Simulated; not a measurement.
Crystal: TiH.

```
Ti H
1.0
     2.94749    0.00000    0.00000
     0.00000    2.94749    0.00000
     0.00000    0.00000    4.56814
Ti H
2 2
Direct
  0.00000 0.50000 0.00000
  0.50000 0.00000 0.50000
  0.00000 0.00000 0.75000
  0.00000 0.00000 0.25000
```

The cell comes from a database or a generator and needn't be the stable form of this composition.

| Quantity | Value |
| --- | --- |
| Program | unnamed code |
| Task | single point |
| Functional | PBE |
| Potentials or basis | built-in PAW |
| Cutoff | 420 eV (not typed: the program's choice for these potentials) |
| k mesh | 9 × 9 × 6 |
| Occupations | fermi-dirac, width 0.05 eV |
| Spin | no spin polarisation |

On this cell: pressure 1.1 GPa; largest force under 0.003 eV/Å; band gap on the k mesh none (metal or under the smearing width).

The same run follows on a disturbed copy (atoms moved at random, drawn with an rms of 0.05 Å):

```
Ti H
1.0
     2.94749    0.00000    0.00000
     0.00000    2.94749    0.00000
     0.00000    0.00000    4.56814
Ti H
2 2
Direct
  0.99524 0.49962 0.99731
  0.48690 0.01325 0.48697
  0.00604 0.99834 0.76255
  0.97912 0.99336 0.24929
```

Problem. What changes?

Solution. The energy (extrapolated to zero smearing) moves by +12.4 meV/atom; pressure 1.5 GPa; largest force 0.629 eV/Å; band gap on the k mesh none (metal or under the smearing width).

Forces on the atoms (eV/Å):
```
Ti  -0.063 -0.045  0.194
Ti   0.059 -0.166  0.583
H   -0.199  0.075 -0.592
H    0.202  0.136 -0.184
```

Stress tensor (GPa, compression positive):
```
 0.09 -0.05 -1.50
-0.05  2.33  0.44
-1.50  0.44  1.96
```

Of two timed runs behind this (PBE single point; inputs of 4 atoms), the shorter took 1.2 s of wall time and the longer 6.4 s, on 2 threads of Intel Xeon Platinum 8375C (Ice Lake). Launch command: `dft run input.yaml --threads 2 --pin off --max-ram 5120MiB --backend cpu --events-out ev --progress --plain --runs-dir out`. The hosts were shared, and the program was a development build.
